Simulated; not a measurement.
Density of states of CdTe (P6_422, a = 4.618 Å, b = 4.618 Å, c = 10.481 Å, α = 90.00°, β = 90.00°, γ = 120.00°), in states per eV and primitive cell, averaged over bins of 0.4 eV. All numbers below come from DFT PBE, scalar-relativistic, plane waves, PAW.

Plane waves to 420 eV, a k mesh through Γ of 12×12×4 on the computed 6-atom cell and Gaussian smearing (0.10 eV); no spin polarisation.

The cell is relaxed at this level. The states (both spins) are summed by tetrahedra on a 18×18×6 mesh at the self-consistent density. Energies are bin centres; the table starts no lower than −8 eV and ends at 6 eV, or lower where the solved bands end.

The gap is zero at this level, with almost no states at the Fermi level.

```csv
E − E_F (eV),total,Te 5p,Cd 5s,Cd 4d,Te 5s
-7.85,8.80,0.09,0.08,7.52,1.09
-7.45,0.00,0.00,0.00,0.00,0.00
-7.05,0.00,0.00,0.00,0.00,0.00
-6.65,0.00,0.00,0.00,0.00,0.00
-6.25,0.00,0.00,0.00,0.00,0.00
-5.85,0.00,0.00,0.00,0.00,0.00
-5.45,0.00,0.00,0.00,0.00,0.00
-5.05,0.00,0.00,0.00,0.00,0.00
-4.65,3.23,1.86,1.21,0.07,0.05
-4.25,4.17,2.41,1.48,0.10,0.14
-3.85,1.99,1.23,0.55,0.05,0.13
-3.45,4.05,2.69,1.05,0.07,0.17
-3.05,1.78,1.28,0.34,0.03,0.08
-2.65,2.77,2.28,0.26,0.06,0.07
-2.25,4.39,3.83,0.20,0.09,0.07
-1.85,4.59,4.00,0.24,0.09,0.05
-1.45,6.44,5.81,0.16,0.15,0.03
-1.05,6.65,6.08,0.10,0.15,0.02
-0.65,4.31,3.92,0.06,0.10,0.02
-0.25,0.64,0.58,0.01,0.02,0.00
0.15,0.01,0.00,0.00,0.00,0.00
0.55,0.04,0.01,0.02,0.00,0.01
0.95,0.15,0.05,0.07,0.00,0.02
1.35,1.91,0.63,0.92,0.01,0.11
1.75,3.00,0.98,1.39,0.01,0.15
2.15,3.13,1.09,1.32,0.01,0.10
2.55,4.12,1.39,1.53,0.02,0.07
2.95,3.25,0.86,0.91,0.01,0.03
3.35,3.48,0.43,0.38,0.01,0.01
3.75,3.93,0.26,0.17,0.00,0.01
4.15,2.42,0.15,0.10,0.00,0.01
4.55,5.18,0.23,0.16,0.00,0.01
4.95,4.07,0.20,0.15,0.00,0.01
5.35,3.51,0.16,0.13,0.00,0.01
5.75,3.96,0.15,0.11,0.00,0.01
```

The columns after the total are the Löwdin projections on the occupied valence shells of the potentials. The rest of the total lies in shells that are empty in the free atom, which aren't projected, and between the atoms.

Spin-orbit coupling is left out, which matters for the bands of heavy elements.

This form isn't the usual stable structure of the compound.

Run times: 3 timed runs behind this (inputs of 2 to 6 atoms) needed 10 s to 2.1 min of wall time each, on one thread of AMD EPYC 9R45 (Zen 5), where recorded. For example: PBE single point, 2.1 min. Launch command of the longest: `dft run input.yaml --threads 1 --pin off --max-ram 2560MiB --backend cpu --events-out ev --progress --plain --runs-dir out`. Some hosts were shared with other jobs. The program was a development build.
